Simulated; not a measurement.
# Sr2FeCoO6: a trial structure relaxed, part 2 of 3

Aim: relax Sr2FeCoO6 from this start, structure listed in a database for this formula (R-3m, No. 166), and see where it ends.

DFT PBE, scalar-relativistic, plane waves, PAW.

### Step 3. Coarse relaxation

input.yaml reads:

```yaml
crystal:
  lattice:
    - [2.7451753974, 1.5849277547, 4.463685681]
    - [-2.7451753974, 1.5849277547, 4.463685681]
    - [0.0, -3.1698555093, 4.463685681]
  atoms:
    - { symbol: Sr, position: [0.75009933, 0.75009933, 0.75009933] }
    - { symbol: Sr, position: [0.24990067, 0.24990067, 0.24990067] }
    - { symbol: Fe, position: [0.0, 0.0, 0.0], spin: 3.17 }
    - { symbol: Co, position: [0.5, 0.5, 0.5], spin: 1.83 }
    - { symbol: O, position: [0.254483, 0.745346, 0.745346], spin: 0.17 }
    - { symbol: O, position: [0.254654, 0.254654, 0.745517], spin: 0.17 }
    - { symbol: O, position: [0.254654, 0.745517, 0.254654], spin: 0.17 }
    - { symbol: O, position: [0.745517, 0.254654, 0.254654], spin: 0.17 }
    - { symbol: O, position: [0.745346, 0.745346, 0.254483], spin: 0.17 }
    - { symbol: O, position: [0.745346, 0.254483, 0.745346], spin: 0.17 }
basis:
  ecutwfc: 420
kpoints:
  mp_grid: { grid: [6, 6, 6] }
hamiltonian:
  xc: pbe
scf:
  occupations: { method: gaussian, width: 0.1 }
  lower_state_search: "off"
output:
  forces: true
  stress: true
  eigenvalues: true
  populations: true
magnetization:
  spin_polarized: true
relax:
  adjacent_minimum: "off"
  f_tol: 0.04
  max_steps: 70
  cell: { stress_tol: 0.4 }
```

Started as:

```
$ dft run input.yaml --threads 1 --pin off --max-ram 2560MiB --backend cpu --events-out ev --progress --plain --runs-dir out
```

Log:

```text
Warning: RAYON_NUM_THREADS=1 ignored (pool sized by the plan → 1); use --threads N
Engine: dft, x86_64-unknown-linux-gnu
Pseudopotentials: kind: paw
Pseudopotential: Sr, paw, valence charge 10, recommended cutoff 420 eV (normal), Sr.paw
Pseudopotential: Fe, paw, valence charge 16, recommended cutoff 420 eV (normal), Fe.paw
Pseudopotential: Co, paw, valence charge 17, recommended cutoff 420 eV (normal), Co.paw
Pseudopotential: O, paw, valence charge 6, recommended cutoff 420 eV (normal), O.paw
Functional definition: PBE
  parameter kappa = 0.804
  parameter beta = 0.06672455060314922
  exchange = pbe_x(kappa = kappa, mu = beta*pi^2/3)
  correlation = pbe_c(beta = beta)
Crystal: 10 atoms, lattice volume = 116.526 Å³
Basis set: ecut = 420 eV, 2253 PW (Γ), exchange–correlation on 80×80×80 points (8 copies of the dense FFT grid, shifted against one another)
Bands: 58, of which v1, the nominal top of the filled ones, is band 45 counted from 1 (44 counted from 0)
Symmetry: 12 space group operations
Space group: R-3m (ITA 166), of the structure as read, at distance tolerance 4.9e-5 Å
Magnetic group: BNS 166.97 (UNI 1327), of the structure as read, at distance tolerance 4.9e-5 Å
k-points: 32 of 216
Non-local potential: Sr, projectors of the file, l = 0: 3, l = 1: 2, l = 2: 2
Non-local potential: Fe, projectors of the file, l = 0: 3, l = 1: 2, l = 2: 3, l = 3: 1
Non-local potential: Co, projectors of the file, l = 0: 3, l = 1: 2, l = 2: 3, l = 3: 1
Non-local potential: O, projectors of the file, l = 0: 2, l = 1: 2, l = 2: 1
PAW form: soft (Blöchl's): semilocal exchange-correlation on the pseudo side does not see the compensation charge
PAW one-centre angular grid: Sr, 110 points (default); XC on 64 Gauss nodes
PAW one-centre angular grid: Fe, 590 points (default); XC on 64 Gauss nodes
PAW one-centre angular grid: Co, 590 points (default); XC on 64 Gauss nodes
PAW one-centre angular grid: O, 110 points (default); XC on 64 Gauss nodes
Initial density: superposition of atomic densities (chi_scale 0.1, normalization cell, long waves kept (reshape's long-wave potential 0.00 eV rms))
Starting moments: Σ|m| = 6.02 μB on 8 of 10 sites
Initial wavefunctions: pseudopotential atomic-orbital guess
Functional: x = pbe(κ = 0.804, μ = 0.2195149727645171), c = pbe(β = 0.06672455060314922)
SCF iter   1: F=—  HF=-20105.133367 eV  |F-HF|=—  |Δ(HF+E_count)|=         —  Δρ=1.09e-1 (↑5.89e-2 ↓1.09e-1)  dr2=2.45e1  dr2_m=1.26e0  M=5.222 μB ∫|m|=5.231 μB  β_m=0.30  ethr=3.10e-3  ⟨swp⟩=7.6  Hψ=16122  notcnv=0  defer=19
preconditioner: auto → Kerker (q_TF=auto, 2.608 Å⁻¹)  [metal: Δε(μ)=0.004 eV  Ē_g=12.225 eV  σ=0.100 eV  W_gap=0.02  n_scr=26 (ndim 8)  ℏωp=28.6 eV  f_vac=0.000  D(μ)=7.86/eV (n_scr^D=64)]
spin=Collinear: Kerker preconditioning applied to the charge; magnetization (m = ρ↑ − ρ↓) channel mixes plain (no charge-response kernel on spin).
SCF iter   2: F=—  HF=-20105.150791 eV  |F-HF|=—  |Δ(HF+E_count)|=   1.74e-2  Δρ=1.39e-1 (↑5.35e-2 ↓1.39e-1)  dr2=3.16e1  dr2_m=2.81e0  M=6.629 μB ∫|m|=6.639 μB  β_m=0.30  ethr=3.10e-3  ⟨swp⟩=3.1  Hψ=7978  notcnv=0  defer=415
SCF iter   3: F=—  HF=-20103.940566 eV  |F-HF|=—  |Δ(HF+E_count)|=    1.21e0  Δρ=5.10e-2 (↑3.76e-2 ↓5.10e-2)  dr2=8.71e0  dr2_m=2.43e-1  M=5.394 μB ∫|m|=5.535 μB  β_m=0.30  ethr=3.10e-3  ⟨swp⟩=2.6  Hψ=7631  notcnv=0  defer=425
SCF iter   4: F=—  HF=-20103.531367 eV  |F-HF|=—  |Δ(HF+E_count)|=   4.09e-1  Δρ=3.07e-2 (↑1.95e-2 ↓3.07e-2)  dr2=2.14e0  dr2_m=1.78e-1  M=5.919 μB ∫|m|=5.996 μB  β_m=0.30  ethr=3.10e-3  ⟨swp⟩=2.0  Hψ=4904  notcnv=0  defer=422
SCF iter   5: F=—  HF=-20103.642823 eV  |F-HF|=—  |Δ(HF+E_count)|=   1.11e-1  Δρ=4.76e-2 (↑3.15e-2 ↓4.76e-2)  dr2=6.09e0  dr2_m=1.50e-1  M=5.902 μB ∫|m|=5.952 μB  β_m=0.30  ethr=2.41e-3  ⟨swp⟩=3.2  Hψ=6333  notcnv=0  defer=425
SCF iter   6: F=—  HF=-20103.330179 eV  |F-HF|=—  |Δ(HF+E_count)|=   3.13e-1  Δρ=2.85e-2 (↑1.18e-2 ↓2.85e-2)  dr2=1.83e0  dr2_m=1.22e-1  M=5.735 μB ∫|m|=5.870 μB  β_m=0.30  ethr=2.41e-3  ⟨swp⟩=3.1  Hψ=7400  notcnv=0  defer=408
SCF iter   7: F=—  HF=-20103.228795 eV  |F-HF|=—  |Δ(HF+E_count)|=   1.01e-1  Δρ=2.13e-2 (↑8.94e-3 ↓2.13e-2)  dr2=6.04e-1  dr2_m=1.25e-1  M=6.063 μB ∫|m|=6.150 μB  β_m=1.00  ethr=2.06e-3  ⟨swp⟩=2.0  Hψ=3948  notcnv=0  defer=408
SCF iter   8: F=—  HF=-20103.188784 eV  |F-HF|=—  |Δ(HF+E_count)|=   4.00e-2  Δρ=1.28e-2 (↑3.90e-3 ↓1.28e-2)  dr2=1.28e-1  dr2_m=6.05e-2  M=5.836 μB ∫|m|=5.981 μB  β_m=0.30  ethr=6.79e-4  ⟨swp⟩=2.0  Hψ=3943  notcnv=0  defer=404
SCF iter   9: F=—  HF=-20103.197461 eV  |F-HF|=—  |Δ(HF+E_count)|=   8.68e-3  Δρ=6.36e-3 (↑2.37e-3 ↓6.36e-3)  dr2=2.56e-2  dr2_m=1.86e-2  M=5.875 μB ∫|m|=6.017 μB  β_m=0.30  ethr=1.44e-4  ⟨swp⟩=2.0  Hψ=4302  notcnv=0  defer=404
SCF iter  10: F=—  HF=-20103.202383 eV  |F-HF|=—  |Δ(HF+E_count)|=   4.92e-3  Δρ=2.82e-3 (↑1.63e-3 ↓2.82e-3)  dr2=3.35e-3  dr2_m=4.93e-3  M=5.902 μB ∫|m|=6.043 μB  β_m=0.30  ethr=2.87e-5  ⟨swp⟩=1.0  Hψ=3308  notcnv=0  defer=404
SCF iter  11: F=—  HF=-20103.205733 eV  |F-HF|=—  |Δ(HF+E_count)|=   3.35e-3  Δρ=1.44e-3 (↑1.44e-3 ↓7.52e-4)  dr2=2.32e-3  dr2_m=7.39e-4  M=5.936 μB ∫|m|=6.074 μB  β_m=0.30  ethr=3.76e-6  ⟨swp⟩=2.0  Hψ=5423  notcnv=0  defer=404
SCF iter  12: F=—  HF=-20103.207221 eV  |F-HF|=—  |Δ(HF+E_count)|=   1.49e-3  Δρ=9.34e-4 (↑9.34e-4 ↓7.04e-4)  dr2=6.74e-4  dr2_m=5.43e-4  M=5.937 μB ∫|m|=6.078 μB  β_m=0.30  ethr=2.61e-6  ⟨swp⟩=1.5  Hψ=3337  notcnv=0  defer=404
SCF iter  13: F=—  HF=-20103.208000 eV  |F-HF|=—  |Δ(HF+E_count)|=   7.79e-4  Δρ=1.13e-3 (↑4.83e-4 ↓1.13e-3)  dr2=8.28e-4  dr2_m=5.64e-4  M=5.928 μB ∫|m|=6.072 μB  β_m=0.30  ethr=7.57e-7  ⟨swp⟩=2.2  Hψ=5301  notcnv=0  defer=404
Mixer restart at iter 13: flushing history
spin-set hold released at iteration 13 (site moments contracting): the magnetisation degrees of freedom join the quasi-Newton model from the next iteration; the mixer history was flushed
SCF iter  14: F=—  HF=-20103.208465 eV  |F-HF|=—  |Δ(HF+E_count)|=   4.65e-4  Δρ=8.67e-4 (↑8.50e-4 ↓8.67e-4)  dr2=1.84e-3  dr2_m=3.19e-4  M=5.950 μB ∫|m|=6.092 μB  β_m=0.32  ethr=7.57e-7  ⟨swp⟩=2.0  Hψ=5020  notcnv=0  defer=404
SCF iter  15: F=—  HF=-20103.208754 eV  |F-HF|=—  |Δ(HF+E_count)|=   2.89e-4  Δρ=1.70e-3 (↑4.94e-4 ↓1.70e-3)  dr2=4.71e-3  dr2_m=5.29e-4  M=5.925 μB ∫|m|=6.072 μB  β_m=0.08  ethr=7.57e-7  ⟨swp⟩=2.0  Hψ=6121  notcnv=0  defer=404
SCF iter  16: F=—  HF=-20103.208738 eV  |F-HF|=—  |Δ(HF+E_count)|=   1.67e-5  Δρ=3.91e-4 (↑3.91e-4 ↓3.55e-4)  dr2=2.79e-6  dr2_m=1.47e-4  M=5.945 μB ∫|m|=6.090 μB  β_m=0.11  ethr=7.57e-7  ⟨swp⟩=2.0  Hψ=4023  notcnv=0  defer=404
SCF iter  17: F=—  HF=-20103.208881 eV  |F-HF|=—  |Δ(HF+E_count)|=   1.44e-4  Δρ=3.62e-4 (↑3.62e-4 ↓3.08e-4)  dr2=1.87e-5  dr2_m=1.13e-4  M=5.952 μB ∫|m|=6.097 μB  β_m=0.34  ethr=3.13e-9  ⟨swp⟩=2.4  Hψ=6244  notcnv=0  defer=404
SCF iter  18: F=—  HF=-20103.208921 eV  |F-HF|=—  |Δ(HF+E_count)|=   3.98e-5  Δρ=9.73e-5 (↑5.95e-5 ↓9.73e-5)  dr2=6.74e-6  dr2_m=5.32e-6  M=5.960 μB ∫|m|=6.107 μB  β_m=0.63  ethr=3.13e-9  ⟨swp⟩=2.7  Hψ=6461  notcnv=0  defer=404
SCF iter  19: F=—  HF=-20103.208934 eV  |F-HF|=—  |Δ(HF+E_count)|=   1.33e-5  Δρ=1.14e-4 (↑4.42e-5 ↓1.14e-4)  dr2=2.39e-5  dr2_m=3.21e-6  M=5.962 μB ∫|m|=6.109 μB  β_m=0.63  ethr=3.13e-9  ⟨swp⟩=2.0  Hψ=6115  notcnv=0  defer=404
SCF iter  20: F=—  HF=-20103.208934 eV  |F-HF|=—  |Δ(HF+E_count)|=   6.99e-7  Δρ=1.85e-5 (↑1.47e-5 ↓1.85e-5)  dr2=4.33e-7  dr2_m=1.24e-7  M=5.961 μB ∫|m|=6.108 μB  β_m=0.81  ethr=3.13e-9  ⟨swp⟩=1.6  Hψ=4034  notcnv=0  defer=404
SCF iter  21: F=—  HF=-20103.208934 eV  |F-HF|=—  |Δ(HF+E_count)|=   1.29e-7  Δρ=3.11e-5 (↑1.72e-5 ↓3.11e-5)  dr2=2.28e-6  dr2_m=1.12e-7  M=5.961 μB ∫|m|=6.108 μB  β_m=0.75  ethr=4.86e-10  ⟨swp⟩=2.0  Hψ=4776  notcnv=0  defer=404  recentre
SCF iter  22: F=—  HF=-20103.208934 eV  |F-HF|=—  |Δ(HF+E_count)|=   8.44e-8  Δρ=1.02e-5 (↑2.49e-6 ↓1.02e-5)  dr2=1.47e-7  dr2_m=2.05e-8  M=5.961 μB ∫|m|=6.108 μB  β_m=0.88  ethr=4.86e-10  ⟨swp⟩=2.0  Hψ=3560  notcnv=0  defer=404
SCF iter  23: F=-20103.208934 eV  HF=-20103.208934 eV  |F-HF|=4.28e-8  |Δ(HF+E_count)|=  6.55e-10  Δρ=4.26e-6 (↑1.83e-6 ↓4.26e-6)  dr2=4.41e-8  dr2_m=2.22e-9  M=5.961 μB ∫|m|=6.108 μB  ethr=1.12e-10  ⟨swp⟩=11.3  Hψ=14924  notcnv=0
SCF 1 converged in 23 iterations: F = -20103.208934 eV  dr2 = 4.41e-8
relax step   1: F+E_penalty+E_count = -20103.20893378 eV  Δ(F+E_penalty+E_count) = +0.000e0 eV  max|allowed force component| = 6.242e-1 eV/Å  Δτ_max = 0.0000 Å  P = -4.556 GPa  Ω = 116.526 Å³  (23 SCF iters, dr2 threshold 1.00e-7 eV, accepted)
[... 23 lines left out ...]
relax step   2: F+E_penalty+E_count = -20103.33972088 eV  Δ(F+E_penalty+E_count) = -1.308e-1 eV  max|allowed force component| = 4.667e-1 eV/Å  Δτ_max = 0.0160 Å  P = -1.493 GPa  Ω = 113.754 Å³  energy of the carried Pulay correction = +1.157e-2 eV  (12 SCF iters, dr2 threshold 1.00e-6 eV, accepted)
[... 19 lines left out ...]
relax step   3: F+E_penalty+E_count = -20103.40043976 eV  Δ(F+E_penalty+E_count) = -6.072e-2 eV  max|allowed force component| = 8.840e-2 eV/Å  Δτ_max = 0.0267 Å  P = +2.090 GPa  Ω = 111.149 Å³  energy of the carried Pulay correction = +2.269e-2 eV  (13 SCF iters, dr2 threshold 1.00e-6 eV, accepted)
[... 22 lines left out ...]
relax step   4: F+E_penalty+E_count = -20103.40683153 eV  Δ(F+E_penalty+E_count) = -6.392e-3 eV  max|allowed force component| = 1.289e-2 eV/Å  Δτ_max = 0.0091 Å  P = +0.176 GPa  Ω = 112.530 Å³  energy of the carried Pulay correction = +1.676e-2 eV  (13 SCF iters, dr2 threshold 1.00e-6 eV, accepted)
[... 12 lines left out ...]
relax step   5: F+E_penalty+E_count = -20103.39296701 eV  Δ(F+E_penalty+E_count) = +1.386e-2 eV  max|allowed force component| = 1.266e-2 eV/Å  Δτ_max = 0.0000 Å  P = -0.038 GPa  Ω = 112.530 Å³  stress off target by 4.37e-2 GPa  SCF on the basis re-selected at this cell (its energy is not comparable with the rows above)  (7 SCF iters)
basis re-selected at this cell: Δ(F+E_penalty+E_count) = +1.386e-2 eV, ΔP = -0.214 GPa vs the last step (what re-selecting the basis moved, of the pressure what is left beyond the Pulay correction that the steps carried, after the strain that the cell walked since its last selection, with what the two solves' SCF thresholds leave and, on support functions, any second-order correction that the steps lacked; it is no measure of the basis error at this ecutwfc). This SCF's stress stands 4.37e-2 GPa from its target on what of the cell is left free (relax.cell.stress_tol is 4.00e-1 GPa) and its largest allowed force component is 1.27e-2 eV/Å (relax.f_tol is 4.00e-2 eV/Å): within both
SCF converged after 7 iterations
Magnetization: 5.7757 μB (47.3878 up, 41.6122 down)
Absolute magnetization: 5.9392 μB (∫|ρ↑−ρ↓|, with the PAW one-centre terms)
Spin contamination: 0.0950 ħ² per cell (⟨S²⟩ above its minimum at these occupations)
Per-site moments (μB) at R_I (Å): [(0.009080947777145775, 1.1176160580798256), (0.009080947777145833, 1.117616058079826), (2.559114551790985, 0.7857349513258315), (1.8109688305645093, 0.7949209922084093), (0.15016098451722193, 0.7857349513258319), (0.15016098451722212, 0.7857349513258315), (0.15016098451722193, 0.7857349513258316), (0.15016098451722185, 0.7857349513258316), (0.15016098451722196, 0.7857349513258315), (0.15016098451722185, 0.7857349513258319)]
Free energy (F): -20103.392967 eV
Harris-Foulkes:  -20103.392967 eV  (|F-HF|=8.15e-10)
Internal energy: -20103.363546 eV  (E = F + TS)
E sigma→0 (E₀):  -20103.378257 eV
Entropy (-TS):   -0.029421 eV (-2.942 meV/atom)
Fermi energy:    10.720083 eV
--- Per-component energies (eV) ---
  E_band       = -754.988211
  E_kinetic    = 2331.836989
  E_local      = -9715.882411  (includes V_loc(G=0)·N_el)
  E_nonlocal   = 1357.153755
  E_hartree    = 3787.608656
  E_xc         = -1066.767520
  E_vxc        = -1246.850106  (∫ρ·V_xc dr)
  E_paw        = -9204.973993  (= ΣΔE_a)
  E_vpaw       = -1056.481664  (= ΣTr[D̂ρ^β])
  E_aug_tail   = 0.015951  (compensation charges beyond the density's cutoff)
  E_ewald      = -7592.354972
  E_smearing   = -0.029421  (= −TS)
  E_closure    = -0.000000  (closes the sum)
  Σ components = -20103.392967   (vs F -20103.392967, Δ=0.00e0)
--- Forces (eV/Å), atoms counted from 1 ---
  atom   1  Sr    -0.00000000    -0.00000000    -0.00102924
  atom   2  Sr     0.00000000     0.00000000     0.00102924
  atom   3  Fe     0.00000000     0.00000000    -0.00000000
  atom   4  Co    -0.00000000     0.00000000     0.00000000
  atom   5  O     -0.01096066    -0.00632814     0.00904742
  atom   6  O     -0.00000000    -0.01265628    -0.00904742
  atom   7  O     -0.01096066     0.00632814    -0.00904742
  atom   8  O      0.01096066     0.00632814    -0.00904742
  atom   9  O     -0.00000000     0.01265628     0.00904742
  atom  10  O      0.01096066    -0.00632814     0.00904742
  max |Σ_I F_I| component: 3.47e-18 eV/Å
--- Stress (GPa, compression-positive) ---
       -0.043667       0.000000       0.000000
        0.000000      -0.043667       0.000000
        0.000000       0.000000      -0.027602
  P = ⅓ Tr σ = -0.0383 GPa (-0.383 kbar)
--- Band table (eV; the first three rows and the last of 64) ---
  k-point 0 ↑: bands = ["-86.6422", "-79.4298", "-49.8472", "-49.8472", "-49.8470", "-45.4077", "-45.4077", "-45.4077", "-22.0609", "-21.9780", "-7.9529", "-6.6062", "-6.6062", "-6.6059", "-6.4255", "-6.4255", "-4.3906", "-4.3906", "-4.3906", "-4.0748", "-4.0747", "-4.0747", "3.7374", "4.5025", "4.5025", "5.4921", "5.4921", "5.4924", "6.2504", "6.2504", "6.2505", "7.3608", "7.3608", "7.3608", "8.5907", "8.5907", "8.8734", "8.8743", "8.8743", "9.6303", "9.6303", "9.6309", "9.7761", "9.7761", "9.7762", "10.0466", "10.0466", "10.0467", "13.4459", "13.4459", "16.0017", "16.0017", "17.0051", "17.6209", "17.6216", "17.6216", "18.6835", "18.6837"]
[... 3 lines left out ...]
--- Relaxed structure (4 steps of the walk, 4 accepted, 1 SCFs on fresh bases) ---
  F+E_penalty+E_count = -20103.39296701 eV   max|allowed force component| = 1.266e-2 eV/Å   (the final SCF, on the basis selected at the relaxed cell)
  cell:  # Å, volume = 112.5305 Å³
    - [2.709628924999245, 1.5644049892688308, 4.424456389832823]
    - [-2.709628924999245, 1.5644049892688308, 4.424456389832823]
    - [4.646712198087306e-34, -3.128809978488101, 4.424456389850348]
  atoms:
    - { symbol: Sr, position: [0.7500110845111055, 0.7500110845111055, 0.7500110845111055] }
    - { symbol: Sr, position: [0.24998891548889454, 0.24998891548889454, 0.2499889154888945] }
    - { symbol: Fe, position: [5.019807956750242e-20, 5.0198079567502605e-20, 5.019807956829431e-20] }
    - { symbol: Co, position: [0.49999999999999994, 0.49999999999999994, 0.5] }
    - { symbol: O, position: [0.24854421573554497, 0.7514528841580412, 0.7514528841580413] }
    - { symbol: O, position: [0.24854711584195868, 0.24854711584195868, 0.7514557842644549] }
    - { symbol: O, position: [0.24854711584195877, 0.7514557842644551, 0.24854711584195877] }
    - { symbol: O, position: [0.7514557842644551, 0.24854711584195877, 0.24854711584195877] }
    - { symbol: O, position: [0.7514528841580413, 0.7514528841580413, 0.2485442157355452] }
    - { symbol: O, position: [0.7514528841580412, 0.24854421573554497, 0.7514528841580413] }
--- Löwdin populations: 10 sites ---
  site symbol       q [e]    m [muB]
     0     Sr      8.2891     0.0102
     1     Sr      8.2891     0.0102
     2     Fe     14.7370     2.6052
     3     Co     15.7257     1.7930
     4      O      6.8771     0.2209
     5      O      6.8771     0.2209
     6      O      6.8771     0.2209
     7      O      6.8771     0.2209
     8      O      6.8771     0.2209
     9      O      6.8771     0.2209
  spilling = 0.007825 (of n_electrons = 89.000000)
```

It took 85 s on 1 thread of Intel Xeon 6975P-C (Granite Rapids), shared host; peak memory 0.71 GiB.

Relaxation path:

| step | energy from step 1 (eV/cell) | largest force component (eV/Å) | pressure (GPa) | volume (Å³) |
| --- | --- | --- | --- | --- |
| 1 | 0.0000 | 0.6242 | -4.56 | 116.53 |
| 2 | -0.1308 | 0.4667 | -1.49 | 113.75 |
| 3 | -0.1915 | 0.0884 | 2.09 | 111.15 |
| 4 | -0.1979 | 0.0129 | 0.18 | 112.53 |
| 5 | -0.1840 | 0.0127 | -0.04 | 112.53 |

Step 1 is the start. Step 5 repeats the geometry before it on a plane-wave basis chosen anew for that cell, so its energy need not be comparable with the rows above.

Lengths and angles in the start's conventional setting:

|  | before | after | change |
| --- | --- | --- | --- |
| a (Å) | 5.490 | 5.419 | -1.3 % |
| b (Å) | 5.490 | 5.419 | -1.3 % |
| c (Å) | 13.391 | 13.273 | -0.9 % |
| volume (Å³/atom) | 11.65 | 11.25 | -3.4 % |
| shortest distance (Å) | 1.902 | 1.905 | +0.1 % |
| space group (0.01 Å) | R-3m | Fm-3m | changed |

Site by site:

```
atom  moment in the atom's sphere (μB)  Löwdin electrons
 Sr1                              0.01              8.29
 Sr2                              0.01              8.29
 Fe3                              2.56             14.74
 Co4                              1.81             15.73
  O5                              0.15              6.88
  O6                              0.15              6.88
  O7                              0.15              6.88
  O8                              0.15              6.88
  O9                              0.15              6.88
 O10                              0.15              6.88
```

The Löwdin counts miss 0.70 of the 89 electrons, which the atomic orbitals do not span, so they are no charges.

[end of part 2 of 3]
